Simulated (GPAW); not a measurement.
The system is PbO (Litharge).

```
CELL_PARAMETERS angstrom
3.99000 0.00000 0.00000
0.00000 3.99000 0.00000
0.00000 0.00000 5.01000
ATOMIC_POSITIONS crystal
Pb 0.50000 0.00000 0.76000
Pb 0.00000 0.50000 0.24000
O 0.50000 0.50000 0.00000
O 0.00000 0.00000 0.00000
```

Base run:

* Program: GPAW 26.7.0
* Functional: PBE
* Potentials or basis: GPAW PAW data sets (gpaw-data 1.2.1)
* Cutoff: 800 eV
* Basis: pw
* k mesh: 7 × 7 × 6
* Occupations: fermi-dirac, width 0.05 eV
* Spin: no spin polarisation

Its results: pressure 2.3 GPa; largest force 0.081 eV/Å.

The run is repeated on the same cell with these changes: functional from PBE to r2SCAN; k mesh from 7 × 7 × 6 to 5 × 5 × 4. What comes out?

Pressure -0.7 GPa; largest force 0.408 eV/Å.

Several settings changed at once, so the effect can't be laid on one alone.

Caveats: the PAW data sets were made with another functional, which shifts forces and pressure a little (some runs).

Not every run made on this cell is shown here.

Wall time of the runs with 4 atoms in the input: PBE single point, 61 s on one thread of Intel Xeon 6975P-C (Granite Rapids); r2SCAN band structure, 27 min on one thread of Intel Xeon at 2.5 GHz (Skylake/Cascade Lake). The times give a sense of scale, and aren't a controlled comparison. The hosts were shared with other jobs.
